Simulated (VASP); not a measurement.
# BN: training a machine-learned force field on the fly

BN, P6_3mc (no. 186), 32 atoms in the cell. PBE, on-the-fly training of a machine-learned force field; PAW potentials N, B (PBE set).

Ensemble: NpT.

## Input

INCAR.step1:
```
GGA = PE ; PREC = Normal
ENCUT = 520 ; EDIFF = 1E-5
NELM = 60 ; ALGO = Normal
LREAL = Auto ; LASPH = True
ISMEAR = 0 ; SIGMA = 0.05
ISYM = 0 ; LWAVE = False
LCHARG = False ; IBRION = 0
NSW = 2500 ; POTIM = 1.0
TEBEG = 210 ; TEEND = 910
MDALGO = 3 ; ISIF = 3
LANGEVIN_GAMMA = 10 10 ; LANGEVIN_GAMMA_L = 10
PMASS = 100 ; RANDOM_SEED = 632401 0 0
ML_LMLFF = True ; ML_MODE = train
KPAR = 4 ; NCORE = 2
```

INCAR.step2:
```
GGA = PE ; PREC = Normal
ENCUT = 520 ; EDIFF = 1E-5
NELM = 60 ; ALGO = Normal
LREAL = Auto ; LASPH = True
ISMEAR = 0 ; SIGMA = 0.05
ISYM = 0 ; LWAVE = False
LCHARG = False ; ML_LMLFF = True
ML_MODE = refit ; KPAR = 4
NCORE = 2
```

KPOINTS:
```
k-points
0
Gamma
  2 3 2
```

POSCAR:
```
BN
1.0
    5.1078792034      0.0000000000      0.0000000000
    0.0000000000      4.4235531496      0.0000000000
    0.0000000000      0.0000000000      8.4537100000
N B
16 16
Direct
    0.0000000000      0.3333333334      0.0626380000
    0.0000000000      0.3333333334      0.5626380000
    0.5000000000      0.3333333334      0.0626380000
    0.5000000000      0.3333333334      0.5626380000
    0.2500000000      0.8333333334      0.0626380000
    0.2500000000      0.8333333334      0.5626380000
    0.7500000000      0.8333333334      0.0626380000
    0.7500000000      0.8333333334      0.5626380000
    0.2500000000      0.1666666666      0.3126380000
    0.2500000000      0.1666666666      0.8126380000
    0.7500000000      0.1666666666      0.3126380000
    0.7500000000      0.1666666666      0.8126380000
    0.0000000001      0.6666666666      0.3126380000
    0.0000000001      0.6666666666      0.8126380000
    0.5000000000      0.6666666666      0.3126380000
    0.5000000000      0.6666666666      0.8126380000
    0.0000000000      0.3333333334      0.2498620000
    0.0000000000      0.3333333334      0.7498620000
    0.5000000000      0.3333333334      0.2498620000
    0.5000000000      0.3333333334      0.7498620000
    0.2500000000      0.8333333334      0.2498620000
    0.2500000000      0.8333333334      0.7498620000
    0.7500000000      0.8333333334      0.2498620000
    0.7500000000      0.8333333334      0.7498620000
    0.2500000000      0.1666666666      0.4998620000
    0.2500000000      0.1666666666      0.9998620000
    0.7500000000      0.1666666666      0.4998620000
    0.7500000000      0.1666666666      0.9998620000
    0.0000000001      0.6666666666      0.4998620000
    0.0000000001      0.6666666666      0.9998620000
    0.5000000000      0.6666666666      0.4998620000
    0.5000000000      0.6666666666      0.9998620000
```

Commands (each step's output is kept before the next begins):
```
cat potpaw_PBE.64/N/POTCAR potpaw_PBE.64/B/POTCAR > POTCAR
cp INCAR.step1 INCAR
mpirun -np 8 vasp_std > vasp.out
cp ML_ABN ../ML_AB1
cp ML_FFN ../ML_FFB
cp ML_ABN ML_AB
cp INCAR.step2 INCAR
mpirun -np 8 vasp_std > vasp.out
cp ML_FFN ../ML_FF
```

## Result

- Force error on the training data (eV/Å): 0.0229
- Energy error on the training data (eV/atom): 0.00022
- Steps with first-principles forces: 100
- Steps in all: 2500

Stages of the training:

| From (K) | To (K) | Steps | With first-principles forces | Force error (eV/Å) |
|---|---|---|---|---|
| 210 | 910 | 2500 | 100 | 0.0289 |

The force field was trained in 2500 steps, 100 of them with a first-principles calculation.

Limits: the cell is only 4.4 Å across, so each atom moves in step with near copies of itself.

VASP 6.6.1 took 1457 s on 8 cores (Intel Xeon 6975P-C (Granite Rapids)), a shared host.
